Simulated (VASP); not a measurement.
The system is TePtSe.

```xyz
3
Lattice="3.9077 0.0000 0.0000 -1.9538 3.3841 0.0000 0.0000 0.0000 5.3424" Properties=species:S:1:pos:R:3 pbc="T T T"
Pt    0.0000    2.2561    5.3023
Te    0.0000    0.0000    1.3496
Se    1.9538    1.1280    4.0330
```

The cell comes from a database or a generator and needn't be the stable form of this composition.

- Program: VASP 6.6.1
- Task: relaxation of cell and atoms
- Functional: PBE
- Potentials or basis: VASP PAW PBE potentials, release 64 (Pt, Te, Se)
- Cutoff: 600 eV
- k mesh: 8 × 8 × 5
- Occupations: fermi-dirac, width 0.05 eV
- Spin: no spin polarisation
- Hubbard terms: Pt d U = 8 eV

At the start: pressure -2.8 GPa; volume 23.55 Å³/atom.

Problem. How do energy, volume and symmetry change on relaxing?

Solution. Over 14 steps the energy falls by 10.5 meV/atom and the volume is 22.11 Å³/atom (-6.1 %); space group P3m1 (No. 156, to 0.05 Å).

Step by step:
```tsv
step	energy change (eV)	largest force (eV/Å)	pressure (GPa)	volume (Å³)
1	0.0000	0.2396	-2.81	70.65
2	0.0076	0.5354	3.68	66.51
3	-0.0189	0.0953	-0.06	68.70
4	-0.0210	0.0850	-0.08	68.53
5	-0.0249	0.1593	-0.08	68.00
6	-0.0214	0.3277	-0.01	66.91
7	-0.0255	0.2059	-0.07	67.71
8	-0.0272	0.1740	-0.11	67.52
9	-0.0302	0.0807	-0.15	66.93
10	-0.0305	0.0672	-0.17	66.67
11	-0.0313	0.0611	0.16	66.37
12	-0.0313	0.0587	0.29	66.24
13	-0.0316	0.0160	-0.03	66.34
14	-0.0316	0.0041	0.00	66.33
```

Final structure:
```yaml
crystal:
  lattice:
    - [3.89723, 0.00000, 0.00000]
    - [-1.94861, 3.37510, 0.00000]
    - [0.00000, 0.00000, 5.04247]
  atoms:
    - { symbol: Pt, position: [0.33333, 0.66667, 0.99209] }
    - { symbol: Te, position: [0.00000, 0.00000, 0.26229] }
    - { symbol: Se, position: [0.66667, 0.33333, 0.74561] }
```

Caveat: U without spin polarisation on a metal has little footing.

Time and hardware: the PBE+U cell relaxation behind this (3 atoms in its input) took 3.1 min of wall time on one MPI rank of Intel Xeon Platinum 8559C (Emerald Rapids). The command was `mpirun -np 1 vasp_std > vasp.out`. The host was shared with other jobs.
